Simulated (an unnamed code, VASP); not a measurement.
Two plane-wave programs on SnSe2

File POSCAR:

```
SnSe2
1.0
    3.8643883000      0.0000000000      0.0000000000
   -1.9321941500      3.3466555800      0.0000000000
    0.0000000000      0.0000000000      6.2219592200
Sn Se
1 2
Direct
    0.0000000000      0.0000000000      0.0000000000
    0.3333000000      0.6667000000      0.2490000000
    0.6667000000      0.3333000000      0.7510000000
```

The input INCAR.step1:

```
PREC     = Accurate       # precision mode
ENCUT    = 600            # plane-wave cutoff, eV
ISMEAR   = -5             # smearing method
SIGMA    = 0.1            # smearing width, eV
LREAL    = False          # projectors in reciprocal space
LASPH    = True           # aspherical terms in the spheres
NELM     = 100            # most SCF steps
GGA      = PE             # functional
ALGO     = Normal         # electronic algorithm
EDIFF    = 1E-4           # SCF threshold, eV
LWAVE    = True           # write WAVECAR
LCHARG   = False          # write CHGCAR
```

The input INCAR.step2:

```
PREC     = Accurate       # precision mode
ENCUT    = 600            # plane-wave cutoff, eV
EDIFF    = 1E-6           # SCF threshold, eV
ISMEAR   = -5             # smearing method
SIGMA    = 0.1            # smearing width, eV
LREAL    = False          # projectors in reciprocal space
LASPH    = True           # aspherical terms in the spheres
NELM     = 100            # most SCF steps
ALGO     = Normal         # electronic algorithm
ISIF     = 3              # what is computed and relaxed
LWAVE    = False          # write WAVECAR
LCHARG   = False          # write CHGCAR
METAGGA  = R2SCAN         # meta-GGA
LMIXTAU  = True         
IBRION   = 2              # ionic algorithm
NSW      = 60             # ionic steps
EDIFFG   = -0.01          # ionic threshold
ISTART   = 1
```

File KPOINTS:

```
Automatic mesh
0
Gamma
  5 5 3
```

Input for the unnamed code:

```yaml
crystal:
  lattice:
    - [3.8643883, 0.0, 0.0]
    - [-1.93219415, 3.34665558, 0.0]
    - [0.0, 0.0, 6.22195922]
  atoms:
    - { symbol: Sn, position: [0.0, 0.0, 0.0] }
    - { symbol: Se, position: [0.3333, 0.6667, 0.249] }
    - { symbol: Se, position: [0.6667, 0.3333, 0.751] }
  symmetry: { tolerance: 0.0003 }
kpoints:
  mp_grid: { grid: [5, 5, 3], shift: [0, 0, 0] }
magnetization:
  spin_polarized: false
scf:
  occupations: { method: tetrahedron }
  lower_state_search: "off"
hamiltonian:
  pseudopotentials: { kind: paw }
  xc: r2scan
basis:
  ecutwfc: 500
output:
  forces: true
  stress: true
  eigenvalues: true
relax:
  max_steps: 40
  cell: {}
```

Alike in both runs: task relaxation of cell and atoms; functional r2SCAN; k mesh 5 × 5 × 3; occupations tetrahedron; no spin polarisation.

|  | VASP | unnamed code |
| --- | --- | --- |
| version | VASP 6.6.1 | unnamed code |
| potentials or method | VASP PAW PBE potentials, release 64 (Sn_d, Se) | PAW plane waves |
| plane-wave cutoff (eV) | 600 | 500 |
| valence electrons in the cell | 26 | 46 |

```tsv
	VASP	unnamed code	unnamed code less VASP
gap on the k mesh at the Fermi level, each at its own relaxed structure (eV)	1.15	1.16	+0.008
relaxed volume (Å³/atom)	27.87	27.95	+0.078
relaxed cell length with the largest relative difference (Å)	6.517	6.538	+0.0209
energy change over the relaxation (meV/atom)	-4	-4	-0.1
```

The two sets of potentials don't hold the same shells in valence. The unnamed code warned: «band_table_not_solved_further».

Caveats: the PAW data sets were made with another functional, which shifts forces and pressure a little (VASP); spin-orbit coupling is left out, which moves the levels of the heavy elements; an odd mesh through Γ misses points on the zone boundary, where band edges often lie. Zero-point motion and thermal expansion aren't in these numbers.
